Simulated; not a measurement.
# TePt (R-3m): notebook, part 2 of 3

The steps go on from the part before.

**4. Relaxation of cell and atoms, PBE+U**

Contents of input.yaml:

```yaml
crystal:
  lattice:
    - [1.9815661262, 1.1440577364, 6.6610334788]
    - [-1.9815661262, 1.1440577364, 6.6610334788]
    - [0.0, -2.2881154728, 6.6610334788]
  atoms:
    - { symbol: Pt, position: [0.1296666667, 0.1296666667, 0.1296666667] }
    - { symbol: Pt, position: [0.8703333333, 0.8703333333, 0.8703333333] }
    - { symbol: Te, position: [0.402, 0.402, 0.402] }
    - { symbol: Te, position: [0.598, 0.598, 0.598] }
hamiltonian:
  xc: pbe
  pseudopotentials: { kind: paw }
  hubbard: { sites: [{ species: Pt, l: d, u_eff: 4.0 }] }
kpoints:
  mp_grid: { grid: [8, 8, 8] }
scf:
  occupations: { method: fermi_dirac, width: 0.05 }
output:
  forces: true
  stress: true
  eigenvalues: true
relax:
  f_tol: 0.01
  max_steps: 40
  cell: { stress_tol: 0.05 }
```

Potentials or basis: built-in PAW.

Launch:

```console
dft run input.yaml --threads 2 --pin off --max-ram 5632MiB --backend cpu --events-out ev --progress --plain --runs-dir out
```

Output:

```text
Warning: RAYON_NUM_THREADS=2 ignored (pool sized by the plan → 2); use --threads N
basis.fft_grid_basis auto: the FFT boxes are laid along the combinations [[1, 0, -1], [0, 1, -1], [0, 0, 1]] of the cell's own vectors, 3.963, 3.963 and 7.043 Å long. The dense box has 27×27×48 points. Along the cell's own vectors, as sized, it would have 48×48×48, 3.16 times as many. Of the 12 symmetry operations that the crystal satisfies within crystal.symmetry.tolerance (time reversal apart; of a slab, those that keep its plane) the dense box along the cell's own vectors carries 12, and the one as laid loses 8 of those. basis.fft_grid_basis: typed keeps the cell's own vectors: state it where this run's energies or levels are differenced outside the engine with another run's, or held beside a run that keeps those vectors.
Pt: projections on atomic orbitals take those of the free atom [Kr 4d10 4f14] 5s2 5p6 5d9 6s1, of charge +0.00 (hamiltonian.pseudopotentials.projection_atoms); the dataset's partial waves leave at most 9.1e-5 of an orbital's norm unspanned inside its sphere
Te: projections on atomic orbitals take those of the free atom [Kr] 4d10 5s2 5p4, of charge +0.00 (hamiltonian.pseudopotentials.projection_atoms); the dataset's partial waves leave at most 7.8e-6 of an orbital's norm unspanned inside its sphere
Engine: dft, aarch64-unknown-linux-gnu
Pseudopotentials: kind: paw
Pseudopotential: Pt, paw, valence charge 18, recommended cutoff 420 eV (normal), Pt.paw
Pseudopotential: Te, paw, valence charge 16, recommended cutoff 420 eV (normal), Te.paw
[... 131 lines left out ...]
Occupation matrices written to <dir>
--- Relaxed structure (5 steps of the walk, 4 accepted, 1 SCFs on fresh bases) ---
  F+E_penalty+E_count = -39004.17450632 eV   max|allowed force component| = 2.068e-3 eV/Å   (the final SCF, on the basis selected at the relaxed cell)
  cell:  # Å, volume = 94.4608 Å³
    - [2.016762759361898, 1.1643785220092038, 6.704271456850798]
    - [-2.016762759361898, 1.1643785220092038, 6.704271456850798]
    - [1.3082002465531176e-34, -2.3287570440184076, 6.704271456850798]
  atoms:
    - { symbol: Pt, position: [0.130041559311931, 0.130041559311931, 0.130041559311931] }
    - { symbol: Pt, position: [0.8699584406880692, 0.8699584406880692, 0.8699584406880692] }
    - { symbol: Te, position: [0.40253300064457836, 0.40253300064457836, 0.40253300064457836] }
    - { symbol: Te, position: [0.5974669993554218, 0.5974669993554218, 0.5974669993554218] }
```

occupation_matrices:

```text
# The occupation matrices of the corrected shells as a run of the program 0.0.0 ended. An entry of
# hamiltonian.hubbard.sites starts from them by `starting_ns: <path of this file>`, where that key's refused
# combinations let it.
# Free energy -39004.174506 eV.
# projection_atom_Pt: [Kr 4d10 4f14] 5s2 5p6 5d9 6s1
[... 26 lines left out ...]
  site1_d:
    matrix:
      - [0.9772153957490864, 0.0, 6.071532165918825e-18, 9.183192400952223e-17, 1.0842021724855044e-19]
      - [0.0, 0.8893751744540185, 0.0, 0.0, 0.07591277578854927]
      - [6.613633252161577e-18, 1.0842021724855044e-19, 0.8893751744540183, 0.07591277578854927, -1.6263032587282567e-19]
      - [9.172350379227368e-17, -1.0842021724855044e-19, 0.07591277578854927, 0.9086165008213681, 0.0]
      - [5.421010862427522e-20, 0.07591277578854928, -5.421010862427522e-20, 0.0, 0.9086165008213682]
```

Run time: 80 s. Hardware: 2 threads of Arm Neoverse N1, shared host; peak memory 0.64 GiB.

Results:

* Free energy: -39004.1745 eV
* Relaxed volume: 23.62 Å³/atom
* Relaxed cell: a = 7.097 Å, b = 7.097 Å, c = 7.097 Å, α = 33.02°, β = 33.02°, γ = 33.02°
* Space group after relaxing (to 0.05 Å): R-3m (No. 166)
* Energy gained by relaxing: 14.5 meV/atom
* Ionic steps: 5
* Pressure after relaxing: 0.0 GPa
* Band gap on the k mesh: none (metal or under the smearing width)

Forces in eV/Å, atoms in the order of the input:
```
Pt   0.000  0.000 -0.002
Pt   0.000  0.000  0.002
Te   0.000  0.000 -0.001
Te   0.000  0.000  0.001
```

The path:
```tsv
step	energy change (eV)	largest force (eV/Å)	volume (Å³)
1	0.0000	0.4302	90.60
2	-0.0567	0.0483	94.51
3	-0.0570	0.0158	94.38
4	-0.0570	0.0022	94.46
5	-0.0581	0.0021	94.46
```

Final structure:
```
CELL_PARAMETERS angstrom
2.01676 1.16438 6.70427
-2.01676 1.16438 6.70427
0.00000 -2.32876 6.70427
ATOMIC_POSITIONS crystal
Pt 0.13004 0.13004 0.13004
Pt 0.86996 0.86996 0.86996
Te 0.40253 0.40253 0.40253
Te 0.59747 0.59747 0.59747
```

Levels at points of the mesh, in eV from the Fermi level:
```csv
k point,band 32,band 33,band 34,band 35,band 36,band 37
"(0.00, 0.00, 0.00)",0.64,0.64,0.80,1.41,2.63,2.63
"(0.00, 0.00, -0.50)",-2.71,-2.32,-0.89,0.40,1.16,2.20
"(0.00, -0.50, -0.50)",-2.60,-1.60,-1.29,-1.23,2.32,3.94
"(-0.50, -0.50, -0.50)",-1.76,1.22,1.22,1.76,1.76,3.48
```

Eigenvalues of the final occupation matrices:
```
  site  spin  trace               eigenvalues
site 1     1   4.57  0.82 0.82 0.98 0.98 0.98
site 2     1   4.57  0.82 0.82 0.98 0.98 0.98
```

Caveat: the plane-wave basis is chosen anew once the cell has moved, so the energies of steps on either side of that aren't comparable; U without spin polarisation on a metal has little footing; the U is typed as a test and isn't derived for this compound. Spin-orbit coupling is left out, which matters for the levels of Pt, Te.

**5. Relaxation of cell and atoms, PBE+U**

Changes to input.yaml since step 4:

```diff
@@ -13,3 +13,3 @@
   pseudopotentials: { kind: paw }
-  hubbard: { sites: [{ species: Pt, l: d, u_eff: 4.0 }] }
+  hubbard: { sites: [{ species: Pt, l: d, u_eff: 5.0 }] }
 kpoints:
```

Launch:

```console
dft run input.yaml --threads 2 --pin off --max-ram 5632MiB --backend cpu --events-out ev --progress --plain --runs-dir out
```

It took 70 s on 2 threads of Arm Neoverse N1, shared host; peak memory 0.64 GiB.

It converged, with:

```
Free energy                            : -39003.4643 eV
Relaxed volume                         : 23.54 Å³/atom
Relaxed cell                           : a = 7.062 Å, b = 7.062 Å, c = 7.062 Å, α = 33.23°, β = 33.23°, γ = 33.23°
Space group after relaxing (to 0.05 Å) : R-3m (No. 166)
Energy gained by relaxing              : 15.3 meV/atom
Ionic steps                            : 4
Pressure after relaxing                : 0.0 GPa
Largest force after relaxing           : 0.004 eV/Å
Band gap on the k mesh                 : none (metal or under the smearing width)
```

Forces on the atoms (eV/Å):
```
Pt   0.000  0.000  0.004
Pt   0.000  0.000 -0.004
Te   0.000  0.000  0.000
Te   0.000  0.000  0.000
```

Step by step:
| step | energy change (eV) | largest force (eV/Å) | volume (Å³) |
| --- | --- | --- | --- |
| 1 | 0.0000 | 0.4486 | 90.60 |
| 2 | -0.0598 | 0.0517 | 94.28 |
| 3 | -0.0604 | 0.0038 | 94.16 |
| 4 | -0.0613 | 0.0039 | 94.16 |

Final structure:
```
Pt Te
1.0
     2.01924    1.16581    6.66632
    -2.01924    1.16581    6.66632
     0.00000   -2.33162    6.66632
Pt Te
2 2
Direct
  0.12978 0.12978 0.12978
  0.87022 0.87022 0.87022
  0.40211 0.40211 0.40211
  0.59789 0.59789 0.59789
```

Levels at points of the mesh, in eV from the Fermi level:
| k point | band 30 | band 31 | band 32 | band 33 | band 34 | band 35 | band 36 | band 37 | band 38 | band 39 |
| --- | --- | --- | --- | --- | --- | --- | --- | --- | --- | --- |
| (0.00, 0.00, 0.00) | -3.22 | -2.65 | 0.62 | 0.62 | 0.84 | 1.49 | 2.62 | 2.62 | 4.80 | 6.48 |
| (0.00, 0.00, -0.50) | -3.49 | -2.94 | -2.94 | -2.34 | -0.84 | 0.42 | 1.09 | 2.27 | 3.93 | 5.10 |
| (0.00, -0.50, -0.50) | -3.46 | -3.08 | -2.78 | -1.60 | -1.29 | -1.22 | 2.32 | 4.04 | 4.98 | 5.82 |
| (-0.50, -0.50, -0.50) | -3.22 | -2.35 | -1.79 | 1.24 | 1.24 | 1.71 | 1.71 | 3.55 | 4.65 | 5.06 |

Eigenvalues of the final occupation matrices:
```tsv
site	spin	trace	eigenvalues
site 1	1	4.59	0.83 0.83 0.98 0.98 0.98
site 2	1	4.59	0.83 0.83 0.98 0.98 0.98
```

Caveat: the plane-wave basis is chosen anew once the cell has moved, so the energies of steps on either side of that aren't comparable; U without spin polarisation on a metal has little footing; the U is typed as a test and isn't derived for this compound. Zero-point motion and thermal expansion aren't in these numbers.

**6. Relaxation of cell and atoms, PBE+U**

Changes to input.yaml since step 5:

```diff
@@ -13,3 +13,3 @@
   pseudopotentials: { kind: paw }
-  hubbard: { sites: [{ species: Pt, l: d, u_eff: 5.0 }] }
+  hubbard: { sites: [{ species: Pt, l: d, u_eff: 6.0 }] }
 kpoints:
```

Potentials or basis: built-in PAW.

Launch:

```console
dft run input.yaml --threads 2 --pin off --max-ram 5632MiB --backend cpu --events-out ev --progress --plain --runs-dir out
```

Output:

```text
Warning: RAYON_NUM_THREADS=2 ignored (pool sized by the plan → 2); use --threads N
basis.fft_grid_basis auto: the FFT boxes are laid along the combinations [[1, 0, -1], [0, 1, -1], [0, 0, 1]] of the cell's own vectors, 3.963, 3.963 and 7.043 Å long. The dense box has 27×27×48 points. Along the cell's own vectors, as sized, it would have 48×48×48, 3.16 times as many. Of the 12 symmetry operations that the crystal satisfies within crystal.symmetry.tolerance (time reversal apart; of a slab, those that keep its plane) the dense box along the cell's own vectors carries 12, and the one as laid loses 8 of those. basis.fft_grid_basis: typed keeps the cell's own vectors: state it where this run's energies or levels are differenced outside the engine with another run's, or held beside a run that keeps those vectors.
Pt: projections on atomic orbitals take those of the free atom [Kr 4d10 4f14] 5s2 5p6 5d9 6s1, of charge +0.00 (hamiltonian.pseudopotentials.projection_atoms); the dataset's partial waves leave at most 9.1e-5 of an orbital's norm unspanned inside its sphere
Te: projections on atomic orbitals take those of the free atom [Kr] 4d10 5s2 5p4, of charge +0.00 (hamiltonian.pseudopotentials.projection_atoms); the dataset's partial waves leave at most 7.8e-6 of an orbital's norm unspanned inside its sphere
[... 9 set-up lines as earlier in the session ...]
Crystal: 4 atoms, lattice volume = 90.604 Å³
Basis set: ecut = 420 eV, 1775 PW (Γ), FFT grids on a1−a3, a2−a3, a3, exchange–correlation on 54×54×96 points (8 copies of the dense FFT grid, shifted against one another)
Bands: 41, of which v1, the nominal top of the filled ones, is band 34 counted from 1 (33 counted from 0)
[... 2 set-up lines as earlier in the session ...]
k-points: 65 of 512
[... 100 lines left out ...]
  E_vpaw       = -1341.314609  (= ΣTr[D̂ρ^β])
  E_aug_tail   = 0.000023  (compensation charges beyond the density's cutoff)
  E_ewald      = -7767.121559
  E_smearing   = -0.016007  (= −TS)
  E_closure    = 0.000000  (closes the sum)
  Σ components = -39002.781939   (vs F -39002.781939, Δ=0.00e0)
--- Forces (eV/Å), atoms counted from 1 ---
  atom   1  Pt    -0.00000000     0.00000000    -0.00170936
  atom   2  Pt     0.00000000    -0.00000000     0.00170936
  atom   3  Te     0.00000000    -0.00000000    -0.00199878
  atom   4  Te    -0.00000000     0.00000000     0.00199878
  max |Σ_I F_I| component: 1.16e-18 eV/Å
--- Stress (GPa, compression-positive) ---
       -0.008693      -0.000000      -0.000000
       -0.000000      -0.008693      -0.000000
       -0.000000      -0.000000      -0.017306
  P = ⅓ Tr σ = -0.0116 GPa (-0.116 kbar)
--- Band table (eV; the first three rows and the last of 65) ---
  k-point 0: bands = ["-83.3096", "-83.2917", "-37.7227", "-37.7227", "-37.6071", "-37.6071", "-37.5560", "-37.4698", "-23.8816", "-23.8816", "-23.8794", "-23.8794", "-23.8601", "-23.8601", "-23.8573", "-23.8573", "-23.8517", "-23.8498", "0.6089", "2.0283", "6.9322", "7.3990", "7.3990", "7.4706", "7.4706", "7.8393", "9.6633", "9.6633", "9.9334", "9.9334", "10.6029", "14.0397", "14.0397", "14.3041", "14.9871", "16.0348", "16.0348", "18.2746", "19.9970", "20.1466", "20.1466"]
  k-point 1: bands = ["-83.3092", "-83.2928", "-37.7248", "-37.7225", "-37.6192", "-37.6052", "-37.5443", "-37.4702", "-23.8817", "-23.8813", "-23.8793", "-23.8789", "-23.8604", "-23.8601", "-23.8574", "-23.8569", "-23.8515", "-23.8495", "0.7403", "2.0521", "6.8894", "7.3920", "7.4249", "7.6508", "7.7015", "7.9826", "9.2232", "9.4762", "9.9345", "9.9536", "10.6367", "12.8652", "13.9721", "14.4729", "15.1951", "15.6406", "15.7731", "18.8965", "19.3737", "20.0358", "20.5224"]
  k-point 2: bands = ["-83.3085", "-83.2955", "-37.7295", "-37.7214", "-37.6402", "-37.6009", "-37.5241", "-37.4718", "-23.8817", "-23.8806", "-23.8793", "-23.8777", "-23.8610", "-23.8601", "-23.8578", "-23.8558", "-23.8509", "-23.8488", "1.0836", "2.1272", "6.7186", "7.4959", "7.5522", "7.8361", "8.1301", "8.3502", "9.0927", "9.2385", "9.7852", "9.8393", "10.5554", "11.6844", "12.6360", "13.7338", "14.8017", "14.8702", "16.7833", "18.2329", "19.1116", "20.5229", "21.3104"]
  k-point 64: bands = ["-83.3096", "-83.2917", "-37.7227", "-37.7227", "-37.6071", "-37.6071", "-37.5559", "-37.4698", "-23.8820", "-23.8820", "-23.8789", "-23.8789", "-23.8611", "-23.8611", "-23.8564", "-23.8564", "-23.8526", "-23.8490", "1.0633", "1.3513", "7.1607", "7.3739", "7.3739", "7.4904", "7.4904", "8.4808", "9.6668", "9.6668", "9.9281", "9.9281", "11.0050", "11.6241", "14.6897", "14.6897", "15.0830", "15.0830", "17.0415", "18.1286", "18.5072", "20.5222", "20.5222"]
Occupation matrices written to <dir>
--- Relaxed structure (5 steps of the walk, 4 accepted, 1 SCFs on fresh bases) ---
  F+E_penalty+E_count = -39002.78193927 eV   max|allowed force component| = 1.999e-3 eV/Å   (the final SCF, on the basis selected at the relaxed cell)
  cell:  # Å, volume = 94.0834 Å³
    - [2.0218507480299044, 1.167316073636311, 6.643917490323713]
    - [-2.0218507480299044, 1.167316073636311, 6.643917490323713]
    - [-1.5051682375837434e-33, -2.334632147272622, 6.643917490323713]
  atoms:
    - { symbol: Pt, position: [0.12958650565908103, 0.12958650565908103, 0.12958650565908103] }
    - { symbol: Pt, position: [0.8704134943409187, 0.8704134943409187, 0.8704134943409187] }
    - { symbol: Te, position: [0.40186383060028485, 0.40186383060028485, 0.40186383060028485] }
    - { symbol: Te, position: [0.5981361693997151, 0.5981361693997151, 0.5981361693997151] }
```

occupation_matrices:

```text
# The occupation matrices of the corrected shells as a run of the program 0.0.0 ended. An entry of
# hamiltonian.hubbard.sites starts from them by `starting_ns: <path of this file>`, where that key's refused
# combinations let it.
# Free energy -39002.781939 eV.
[... 26 lines left out ...]
      - [1.0842021724855044e-19, 0.06958509302715436, 5.421010862427522e-20, 5.421010862427522e-20, 0.916217828163556]
  site1_d:
    matrix:
      - [0.9796792043387184, 0.0, 6.993104012531504e-18, 9.237402509576498e-17, 0.0]
      - [-5.421010862427522e-20, 0.8999500015912167, 1.0842021724855044e-19, 5.421010862427522e-20, 0.06958509302715436]
      - [6.993104012531504e-18, -5.421010862427522e-20, 0.899950001591217, 0.06958509302715435, 2.710505431213761e-20]
      - [9.226560487851643e-17, -5.421010862427522e-20, 0.06958509302715435, 0.9162178281635565, 0.0]
      - [-5.421010862427522e-20, 0.06958509302715436, 5.421010862427522e-20, -5.421010862427522e-20, 0.9162178281635562]
```

Wall time 81 s (2 threads of Arm Neoverse N1, shared host); peak memory 0.65 GiB.

Results:

| Item | Value |
| --- | --- |
| Free energy | -39002.7819 eV |
| Relaxed volume | 23.52 Å³/atom |
| Relaxed cell | a = 7.042 Å, b = 7.042 Å, c = 7.042 Å, α = 33.37°, β = 33.37°, γ = 33.37° |
| Space group after relaxing (to 0.05 Å) | R-3m (No. 166) |
| Energy gained by relaxing | 16.6 meV/atom |
| Ionic steps | 5 |
| Pressure after relaxing | 0.0 GPa |
| Band gap on the k mesh | none (metal or under the smearing width) |

The path:
```
step  energy change (eV)  largest force (eV/Å)  volume (Å³)
   1              0.0000                0.4695        90.60
   2             -0.0643                0.0536        94.17
   3             -0.0648                0.0503        94.46
   4             -0.0655                0.0021        94.08
   5             -0.0665                0.0020        94.08
```

Final structure:
```cif
data_structure
_symmetry_space_group_name_H-M 'P 1'
_symmetry_Int_Tables_number 1
_cell_length_a 7.0422
_cell_length_b 7.0422
_cell_length_c 7.0422
_cell_angle_alpha 33.370
_cell_angle_beta 33.370
_cell_angle_gamma 33.370
_cell_volume 94.08
loop_
_atom_site_label
_atom_site_type_symbol
_atom_site_fract_x
_atom_site_fract_y
_atom_site_fract_z
_atom_site_occupancy
Pt1 Pt 0.12959 0.12959 0.12959 1
Pt2 Pt 0.87041 0.87041 0.87041 1
Te1 Te 0.40186 0.40186 0.40186 1
Te2 Te 0.59814 0.59814 0.59814 1
```

Eigenvalues of the final occupation matrices:
| site | spin | trace | eigenvalues |
| --- | --- | --- | --- |
| site 1 | 1 | 4.61 | 0.84 0.84 0.98 0.98 0.98 |
| site 2 | 1 | 4.61 | 0.84 0.84 0.98 0.98 0.98 |

Caveat: the plane-wave basis is chosen anew once the cell has moved, so the energies of steps on either side of that aren't comparable; U without spin polarisation on a metal has little footing; the U is typed as a test and isn't derived for this compound.

(Continued in part 3 of 3.)
